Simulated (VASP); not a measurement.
# Al2O3 (Corundum) (R-3c) in VASP: further runs

The runs below take Al2O3 (Corundum) through single point, relaxation of cell and atoms, with PBE, revPBE, BLYP, PW91.

All numbers are computed with VASP 6.6.1; they aren't measurements. Logs are shortened: lines on timing, memory, paths and dates and some standing lists are left out, and cuts for length are marked.

## (1) Starting point

It takes space group R-3c (No. 167, trigonal). Conventional cell: a = 4.760 Å, b = 4.760 Å, c = 12.996 Å, α = 90.00°, β = 90.00°, γ = 120.00°. Al (site symmetry 3) has 6 O at 1.85 to 1.97 Å as nearest neighbours. Around O (site symmetry 2) lie 4 Al at 1.85 to 1.97 Å.

## (2) Single point, PBE

Input file INCAR:

```
SYSTEM = Al2O3
ALGO = Normal ; EDIFF = 1E-6
ENCUT = 520 ; GGA = PE
ISIF = 2 ; ISMEAR = 0
LASPH = .TRUE. ; LCHARG = .FALSE.
LREAL = .FALSE. ; LWAVE = .FALSE.
NELM = 80 ; PREC = Accurate
SIGMA = 0.011
```

Input file KPOINTS:

```
k-points
0
G
  7 7 7
  0 0 0
```

Input file POSCAR:

```
Al2O3
1.0
    2.3802500000      1.3742379782      4.3318666667
   -2.3802500000      1.3742379782      4.3318666667
    0.0000000000     -2.7484759565      4.3318666667
Al O
4 6
Direct
    0.8521600000      0.8521600000      0.8521600000
    0.6478400000      0.6478400000      0.6478400000
    0.1478400000      0.1478400000      0.1478400000
    0.3521600000      0.3521600000      0.3521600000
    0.0566800000      0.7500000000      0.4433200000
    0.7500000000      0.4433200000      0.0566800000
    0.4433200000      0.0566800000      0.7500000000
    0.9433200000      0.2500000000      0.5566800000
    0.2500000000      0.5566800000      0.9433200000
    0.5566800000      0.9433200000      0.2500000000
```

Potentials or basis: VASP PAW PBE potentials, release 64 (Al, O).

Command:

```sh
$ cat potpaw_PBE.64/Al/POTCAR potpaw_PBE.64/O/POTCAR > POTCAR
$ mpirun -np 1 vasp_std > vasp.out
```

OUTCAR:

```text
SYSTEM = Al2O3
   EDIFF = 1E-6
   ENCUT = 520
   GGA = PE
   ISIF = 2
   ISMEAR = 0
   LASPH = .TRUE.
   LREAL = .FALSE.
   NELM = 80
   PREC = Accurate

 ion  position               nearest neighbor table
   1  0.852  0.852  0.852-   8 1.85   9 1.85  10 1.85   6 1.97   7 1.97   5 1.97   2 2.66   3 2.79
                             3 2.79   3 2.79   2 3.22   2 3.22   2 3.22
   2  0.648  0.648  0.648-   9 1.85   8 1.85  10 1.85   5 1.97   7 1.97   6 1.97   1 2.66   4 2.79
                             4 2.79   4 2.79   1 3.22   1 3.22   1 3.22
   3  0.148  0.148  0.148-   5 1.85   6 1.85   7 1.85   9 1.97  10 1.97   8 1.97   4 2.66   1 2.79
                             1 2.79   1 2.79   4 3.22   4 3.22   4 3.22
   4  0.352  0.352  0.352-   6 1.85   5 1.85   7 1.85   8 1.97  10 1.97   9 1.97   3 2.66   2 2.79
                             2 2.79   2 2.79   3 3.22   3 3.22   3 3.22
   5  0.057  0.750  0.443-   3 1.85   4 1.85   2 1.97   1 1.97
   6  0.750  0.443  0.057-   4 1.85   3 1.85   1 1.97   2 1.97
   7  0.443  0.057  0.750-   3 1.85   4 1.85   1 1.97   2 1.97
   8  0.943  0.250  0.557-   1 1.85   2 1.85   4 1.97   3 1.97
   9  0.250  0.557  0.943-   2 1.85   1 1.85   3 1.97   4 1.97
  10  0.557  0.943  0.250-   1 1.85   2 1.85   3 1.97   4 1.97

  LATTYP: Found a trigonal (rhomboedric) cell.
 ALAT       =     5.1302230849
 COS(alpha) =     0.5694707703

  Lattice vectors:

 A1 = (   2.3802500000,   1.3742379782,   4.3318666667)
 A2 = (  -2.3802500000,   1.3742379782,   4.3318666667)
 A3 = (   0.0000000000,  -2.7484759565,   4.3318666667)

Analysis of symmetry for initial positions (statically):
=====================================================================
 Subroutine PRICEL returns:
 Original cell was already a primitive cell.

 Routine SETGRP: Setting up the symmetry group for a
 trigonal (rhombohedral) supercell.

 Subroutine GETGRP returns: Found 12 space group operations
 (whereof  6 operations were pure point group operations)
 out of a pool of 12 trial point group operations.

The static configuration has the point symmetry S_6 .
 The point group associated with its full space group is D_3d.

Analysis of symmetry for dynamics (positions and initial velocities):
=====================================================================
 Subroutine PRICEL returns:
 Original cell was already a primitive cell.

 Routine SETGRP: Setting up the symmetry group for a
 trigonal (rhombohedral) supercell.

 Subroutine GETGRP returns: Found 12 space group operations
 (whereof  6 operations were pure point group operations)
 out of a pool of 12 trial point group operations.

The dynamic configuration has the point symmetry S_6 .
 The point group associated with its full space group is D_3d.

 Subroutine INISYM returns: Found 12 space group operations
 (whereof  6 operations are pure point group operations),
 and found     1 'primitive' translations

----------------------------------------------------------------------------------------

                                     Primitive cell

  volume of cell :      85.0180

  direct lattice vectors                    reciprocal lattice vectors
     2.380250000  1.374237978  4.331866667     0.210061968  0.121279334  0.076949121
    -2.380250000  1.374237978  4.331866667    -0.210061968  0.121279334  0.076949121
     0.000000000 -2.748475957  4.331866667     0.000000000 -0.242558668  0.076949121

  length of vectors
     5.130223085  5.130223085  5.130223085     0.254471756  0.254471756  0.254471756

  position of ions in fractional coordinates (direct lattice)
     0.852160000  0.852160000  0.852160000
     0.647840000  0.647840000  0.647840000
     0.147840000  0.147840000  0.147840000
     0.352160000  0.352160000  0.352160000
     0.056680000  0.750000000  0.443320000
     0.750000000  0.443320000  0.056680000
     0.443320000  0.056680000  0.750000000
     0.943320000  0.250000000  0.556680000
     0.250000000  0.556680000  0.943320000
     0.556680000  0.943320000  0.250000000

  ion indices of the primitive-cell ions
   primitive index   ion index
                 1           1
                 2           2
                 3           3
                 4           4
                 5           5
                 6           6
                 7           7
                 8           8
                 9           9
                10          10

----------------------------------------------------------------------------------------

 KPOINTS: k-points

Automatic generation of k-mesh.
 Grid dimensions read from file:
 generate k-points for:    7    7    7

 Generating k-lattice:

  Cartesian coordinates                     Fractional coordinates (reciprocal lattice)
     0.030008853  0.017325619  0.010992732     0.142857143  0.000000000  0.000000000
    -0.030008853  0.017325619  0.010992732     0.000000000  0.142857143  0.000000000
     0.000000000 -0.034651238  0.010992732     0.000000000  0.000000000  0.142857143

  Length of vectors
     0.036353108  0.036353108  0.036353108

  Shift w.r.t. Gamma in fractional coordinates (k-lattice)
     0.000000000  0.000000000  0.000000000

 Subroutine IBZKPT returns following result:
 ===========================================

 Found     44 irreducible k-points:

 Following reciprocal coordinates:
            Coordinates               Weight
  0.000000  0.000000  0.000000      1.000000
  0.142857  0.000000 -0.000000      6.000000
  0.285714  0.000000 -0.000000      6.000000
  0.428571 -0.000000 -0.000000      6.000000
  0.142857  0.142857 -0.000000      6.000000
  0.285714  0.142857  0.000000     12.000000
[... 16 lines left out ...]
  0.285714  0.285714  0.142857      6.000000
  0.428571  0.285714  0.142857     12.000000
 [... further k-points ...]
   k-points           NKPTS =     44   k-points in BZ     NKDIM =     44   number of bands    NBANDS=     30
   number of dos      NEDOS =    301   number of ions     NIONS =     10
   total plane-waves  NPLWV =  64000
   dimension x,y,z NGX =    40 NGY =   40 NGZ =   40
   dimension x,y,z NGXF=    80 NGYF=   80 NGZF=   80
   ions per type =               4   6
   NGX,Y,Z   is equivalent  to a cutoff of  12.96, 12.96, 12.96 a.u.
   NGXF,Y,Z  is equivalent  to a cutoff of  25.92, 25.92, 25.92 a.u.
 SYSTEM =  Al2O3
   PREC   = accura    normal or accurate (medium, high low for compatibility)
   ISTART =      0    job   : 0-new  1-cont  2-samecut
   ICHARG =      2    charge: 1-file 2-atom 10-const
   ISPIN  =      1    spin polarized calculation?
   LNONCOLLINEAR =      F non collinear calculations
   LSORBIT =      F    spin-orbit coupling
   LASPH  =      T    aspherical Exc in radial PAW
   ENCUT  =  520.0 eV  38.22 Ry    6.18 a.u.   9.54  9.54  9.54*2*pi/ulx,y,z
   NELM   =     80;   NELMIN=  2; NELMDL= -5     # of ELM steps
   EDIFF  = 0.1E-05   stopping-criterion for ELM
   LREAL  =      F    real-space projection
   EDIFFG = 0.1E-04   stopping-criterion for IOM
   NSW    =      0    number of steps for IOM
   IBRION =     -1    ionic relax: 0-MD 1-quasi-New 2-CG
   NFREE  =      0    steps in history (QN), initial steepest desc. (CG)
   ISIF   =      2    stress and relaxation
   ISYM   =      2    0-nonsym 1-usesym 2-fastsym
   POTIM  = 0.5000    time-step for ionic-motion
   TEBEG  =    0.0;   TEEND  =   0.0 temperature during run
   PSTRESS=    0.0 pullay stress
   NELECT =      48.0000    total number of electrons
   NUPDOWN=      -1.0000    fix difference up-down
   EMIN   =  10.00;   EMAX   =-10.00  energy-range for DOS
   EFERMI =   0.00;   METHOD = LEGACY
   ISMEAR =     0;   SIGMA  =   0.01  broadening in eV -4-tet -1-fermi 0-gaus
   EFERMI_NEDOS =   21; number of points for ismear=-14 and -15
   IALGO  =     38    algorithm
   IMIX   =      4    mixing-type and parameters
     AMIX     =   0.40;   BMIX     =  1.00
     AMIX_MAG =   1.60;   BMIX_MAG =  1.00
  volume/ion in A,a.u.               =       8.50        57.37
  Fermi-wavevector in a.u.,A,eV,Ry     =   1.353064  2.556920 24.909299  1.830782
  Thomas-Fermi vector in A             =   2.480350
   LORBIT       =      0    0 simple, 1 ext, 2 COOP (PROOUT), +10 PAW based schemes
   GGA     = PE    functional components
   LHFCALC =     F    Hartree Fock is set to
   AEXX    =    0.0000 exact exchange contribution
   IVDW    =     0    specifies the selected vdW correction
   LEPSILON=     F    determine dielectric tensor
   LRPA    =     F    only Hartree local field effects (RPA)
 non-spin polarized calculation
 Gauss-broadening in eV      SIGMA  =   0.01
  energy-cutoff  :      520.00
  volume of cell :       85.02
 maximum number of plane-waves:      2304
 NGX is ok and might be reduce to    40
   NGX = 19   NGY = 19   NGZ = 19

 number of electron      48.0000013 magnetization

 Free energy of the ion-electron system (eV)
  ---------------------------------------------------
  ext. energy  EPLUGINS =         0.00000000
  ---------------------------------------------------
  free energy    TOTEN  =       -74.75234398 eV

  energy without entropy =      -74.75234398  energy(sigma->0) =      -74.75234398

 E-fermi :   6.1952     XC(G=0): -11.6857

 val. band max:        6.1426125852   @ k =   0.0000   0.0000   0.0000
 cond. band min:      12.3578516874   @ k =   0.0000   0.0000   0.0000
 fundamental gap:      6.2152391023
 Fermi energy:         6.1952012046

 k-point     1 :       0.0000    0.0000    0.0000
  band No.  band energies     occupation
      1     -13.1028      2.00000
      2     -10.7685      2.00000
      3     -10.4902      2.00000
      4     -10.4902      2.00000
      5     -10.1755      2.00000
      6     -10.1755      2.00000
[... 22 lines left out ...]
     29      17.6615      0.00000
     30      17.8526      0.00000

 k-point     2 :       0.1429    0.0000   -0.0000
  band No.  band energies     occupation
      1     -12.9969      2.00000
      2     -10.8113      2.00000
      3     -10.5626      2.00000
      4     -10.5124      2.00000
      5     -10.2267      2.00000
      6     -10.1816      2.00000
[... 718 lines left out ...]
 k-point    24 :       0.4286    0.2857    0.1429
  band No.  band energies     occupation
      1     -12.4922      2.00000
      2     -11.2346      2.00000
      3     -10.8039      2.00000
      4     -10.5832      2.00000
      5     -10.3927      2.00000
      6     -10.1203      2.00000
[... 22 lines left out ...]
     29      17.4429      0.00000
     30      17.5402      0.00000

 [... further k-points ...]
[... 5 lines left out ...]
  --------------------------------------------------------------------------------------
  -------------------------------------------------------------------------------------
  Total        3.9327811      3.9327811      3.5963631      0.0000000     -0.0000000      0.0000000
  in kB       74.1138729     74.1138729     67.7740233      0.0000000     -0.0000000      0.0000000
  external PRESSURE =      72.0005897 kB  Pullay stress =       0.0000000 kB

 VOLUME and BASIS-vectors are now :
 -----------------------------------------------------------------------------
  energy-cutoff  :      520.00
  volume of cell :       85.02
      direct lattice vectors                 reciprocal lattice vectors
     2.380250000  1.374237978  4.331866667     0.210061968  0.121279334  0.076949121
    -2.380250000  1.374237978  4.331866667    -0.210061968  0.121279334  0.076949121
     0.000000000 -2.748475957  4.331866667     0.000000000 -0.242558668  0.076949121

 POSITION                                       TOTAL-FORCE (eV/Angst)
 -----------------------------------------------------------------------------------
      0.00000     -0.00000     11.07433        -0.000000      0.000000     -0.026716
      0.00000     -0.00000      8.41907        -0.000000     -0.000000      0.026716
      0.00000     -0.00000      1.92127        -0.000000     -0.000000      0.026716
      0.00000     -0.00000      4.57653        -0.000000      0.000000     -0.026716
     -1.65027     -0.10988      5.41483        -0.012864     -0.022282     -0.000000
      0.72998      1.48412      5.41483        -0.012864      0.022282     -0.000000
      0.92030     -1.37424      5.41483         0.025729      0.000000      0.000000
      1.65027      0.10988      7.58077         0.012864      0.022282     -0.000000
     -0.72998     -1.48412      7.58077         0.012864     -0.022282     -0.000000
     -0.92030      1.37424      7.58077        -0.025729      0.000000      0.000000
 -----------------------------------------------------------------------------------
    total drift:                               -0.000000      0.000000     -0.000000

  FREE ENERGIE OF THE ION-ELECTRON SYSTEM (eV)
  ---------------------------------------------------
  free  energy   TOTEN  =       -74.7523439841 eV

  energy  without entropy=      -74.7523439841  energy(sigma->0) =      -74.75234398
```

Wall time 1.8 min (1 thread of Intel Xeon 6975P-C (Granite Rapids), shared host); peak memory 0.27 GiB.

What came out:

- Free energy: -74.7523 eV
- Pressure: 7.2 GPa
- Largest force: 0.027 eV/Å
- Band gap on the k mesh: 6.22 eV, direct

Forces in eV/Å, atoms in the order of the input:
```
Al   0.000  0.000 -0.027
Al   0.000  0.000  0.027
Al   0.000  0.000  0.027
Al   0.000  0.000 -0.027
O   -0.013 -0.022  0.000
O   -0.013  0.022  0.000
O    0.026  0.000  0.000
O    0.013  0.022  0.000
O    0.013 -0.022  0.000
O   -0.026  0.000  0.000
```

Stress tensor (GPa, compression positive):
```
7.41 0.00 0.00
0.00 7.41 0.00
0.00 0.00 6.78
```

Levels at points of the mesh, in eV from the valence-band top:
```csv
k point,band 22,band 23,band 24,band 25,band 26,band 27
"(0.00, 0.00, 0.00)",-0.04,-0.04,0.00,6.22,9.14,10.73
```

Caveat: an odd mesh through Γ misses points on the zone boundary, where band edges often lie.

## (3) Relaxation of cell and atoms, revPBE

Input file INCAR:

```
ALGO = Normal
EDIFF = 1E-6
EDIFFG = -0.005
ENCUT = 600
GGA = RE
IBRION = 2
ISIF = 3
ISMEAR = -1
LASPH = T
LCHARG = F
LREAL = F
LWAVE = F
NELM = 80
NSW = 60
PREC = Accurate
SIGMA = 0.05
```

Input file KPOINTS:

```
k-points
0
Gamma
  7 7 7
```

POSCAR is that of step 2.

Potentials or basis: VASP PAW PBE potentials, release 64 (Al, O).

Command:

```sh
$ cat potpaw_PBE.64/Al/POTCAR potpaw_PBE.64/O/POTCAR > POTCAR
$ mpirun -np 1 vasp_std > vasp.out
```

Wall time 9.7 min (1 thread of Intel Xeon 6975P-C (Granite Rapids), shared host); peak memory 0.3 GiB.

It converged, with:

| Property | Result |
| --- | --- |
| Free energy | -71.5500 eV |
| Relaxed volume | 8.87 Å³/atom |
| Relaxed cell | a = 5.205 Å, b = 5.205 Å, c = 5.205 Å, α = 55.28°, β = 55.28°, γ = 55.28° |
| Space group after relaxing (to 0.05 Å) | R-3c (No. 167) |
| Energy gained by relaxing | 11.6 meV/atom |
| Ionic steps | 8 |
| Pressure after relaxing | 0.0 GPa |
| Band gap on the k mesh | 5.77 eV, direct |

The path:
```
step  energy change (eV)  largest force (eV/Å)  pressure (GPa)  volume (Å³)
   1              0.0000                0.0333           10.40        85.02
   2             -0.0377                0.0706           -7.44        91.99
   3             -0.1161                0.0395           -0.02        88.74
   4             -0.1161                0.0389            0.16        88.67
   5             -0.1164                0.0005            0.16        88.68
   6             -0.1164                0.0014            0.16        88.68
   7             -0.1164                0.0014           -0.09        88.79
   8             -0.1164                0.0009           -0.01        88.75
```

Final structure:
```
Al O
1.0
     2.41438    1.39394    4.39508
    -2.41438    1.39394    4.39508
     0.00000   -2.78788    4.39508
Al O
4 6
Direct
  0.85213 0.85213 0.85213
  0.64787 0.64787 0.64787
  0.14787 0.14787 0.14787
  0.35213 0.35213 0.35213
  0.05630 0.75000 0.44370
  0.75000 0.44370 0.05630
  0.44370 0.05630 0.75000
  0.94370 0.25000 0.55630
  0.25000 0.55630 0.94370
  0.55630 0.94370 0.25000
```

Levels at points of the mesh, in eV from the valence-band top:
```tsv
k point	band 22	band 23	band 24	band 25	band 26	band 27
(0.00, 0.00, 0.00)	-0.03	-0.03	0.00	5.77	8.89	10.32
```

Caveat: the PAW data sets were made with another functional, which shifts forces and pressure a little; an odd mesh through Γ misses points on the zone boundary, where band edges often lie. revPBE gaps usually lie below the measured ones, often by a third to a half.

[end of part 1 of 2]
